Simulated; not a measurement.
A plane-wave DFT run (scalar-relativistic PAW potentials unless the input names others): input and command.

```yaml
crystal:
  lattice:
    - [3.0895984784, 0.0, 0.0]
    - [-1.5447992392, 2.6756707698, 0.0]
    - [0.0, 0.0, 24.2223825278]
  atoms:
    - { symbol: ti, position: [0.0219982749, 0.0729198683, 0.1624650218] }
    - { symbol: Ti, position: [0.9580245268, 0.9493404412, 0.6553409004] }
    - { symbol: Ti, position: [0.0444080531, 0.0497200838, 0.3525741186] }
    - { symbol: Ti, position: [0.9460051015, 0.9435563381, 0.8612161775] }
    - { symbol: Ti, position: [0.4171990186, 0.7173165677, 0.0621866295] }
    - { symbol: Ti, position: [0.6537372294, 0.3115416491, 0.5587774562] }
    - { symbol: Ti, position: [0.4401434985, 0.6251877395, 0.4562972964] }
    - { symbol: Ti, position: [0.7517777921, 0.4404258781, 0.9642090682] }
    - { symbol: Al, position: [0.2817110349, 0.6135344961, 0.2588236325] }
    - { symbol: Al, position: [0.5383909761, 0.3871792132, 0.7618194813] }
    - { symbol: "N", position: [0.0778133917, 0.0859256758, 0.0114463529] }
    - { symbol: "N", position: [0.0658098832, 0.0020967917, 0.5106869263] }
    - { symbol: "N", position: [0.7002587732, 0.394078364, 0.1113825218] }
    - { symbol: "N", position: [0.2892506018, 0.6253056306, 0.6060126166] }
    - { symbol: "N", position: [0.747421878, 0.3372297015, 0.4078694338] }
    - { symbol: "N", position: [0.2783875886, 0.5719604064, 0.9032531765] }
basis:
  ecutwfc: 420
kpoints:
  mp_grid: { grid: [12, 12, 2] }
hamiltonian:
  xc: pbe
scf:
  occupations: { method: fermi_dirac, width: 0.1293 }
  max_iter: 60
output:
  forces: true
  eigenvalues: true
  stress: true
```

```bash
dft run input.yaml --threads 4 --pin off --max-ram 9216MiB --backend cpu --events-out ev --progress --plain --runs-dir out
```

Question: Will this input run?

Answer: The program refuses it, because of an unknown element (crystal.atoms[0].symbol: "Ti" → "ti"). With the sound run's settings it is accepted.

Abridged log:
```
Error: YAML parse error: error: line 7 column 17: `ti` is not an element symbol (H … Og, case-exact)
 --> <input>:7:17
  |
5 |     - [0.0, 0.0, 24.2223825278]
6 |   atoms:
7 |     - { symbol: ti, position: [0.0219982749, 0.0729198683, 0.1624650218] }
  |                 ^ `ti` is not an element symbol (H … Og, case-exact)
8 |     - { symbol: Ti, position: [0.9580245268, 0.9493404412, 0.6553409004] }
9 |     - { symbol: Ti, position: [0.0444080531, 0.0497200838, 0.3525741186] }
  |
```